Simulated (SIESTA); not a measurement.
ReSe2: equation of state with PBE

ReSe2:

```
Re Se
1.0
     6.60650    0.00000    0.00000
    -3.25054    5.88107    0.00000
    -1.73319   -1.20207    6.38798
Re Se
4 8
Direct
  0.25260 0.69730 0.50570
  0.74740 0.30270 0.49430
  0.69620 0.69800 0.50630
  0.30380 0.30200 0.49370
  0.01070 0.87790 0.29110
  0.98930 0.12210 0.70890
  0.01700 0.63800 0.77800
  0.98300 0.36200 0.22200
  0.51250 0.64000 0.77720
  0.48750 0.36000 0.22280
  0.51070 0.87790 0.29110
  0.48930 0.12210 0.70890
```

```yaml
Program: SIESTA 5.4.2
Task: equation of state
Functional: PBE
Potentials_or_basis: PseudoDojo 0.4 standard (PBE files)
Basis: TZP (energy shift 0.002 Ry)
Grid_cutoff: 800 Ry
Energy_shift: 0.002 Ry
k_mesh: 4 × 4 × 3
Occupations: fermi-dirac, width 0.05 eV
Spin: no spin polarisation
```

```yaml
Equilibrium_volume: "22.57 Å³/atom (rough: see the caveat)"
Bulk_modulus_at_fixed_shape_and_positions: 130 GPa (rough)
```

Energy against volume, from the lowest point:
| volume (Å³/atom) | energy (meV/atom) |
| --- | --- |
| 19.442 | 205.96 |
| 19.856 | 143.58 |
| 20.269 | 92.83 |
| 20.683 | 52.69 |
| 21.096 | 21.93 |
| 21.510 | 0.00 |

All runs of the series together: 30 min on 1 thread of Intel(R) Xeon(R) Platinum 8488C (Sapphire Rapids) (shared host).

Caveat: the minimum lies near or beyond the end of the volumes run; semicore shells carry a single zeta, which can move pressures by several GPa and volumes by a few percent; the cell was scaled at fixed shape and fractional positions, which overstates the stiffness of a crystal with free parameters, most of all of layers and chains; the basis of atomic orbitals isn't converged, which shifts pressures, moduli and gaps. Spin-orbit coupling is left out, which matters for the levels of Re.
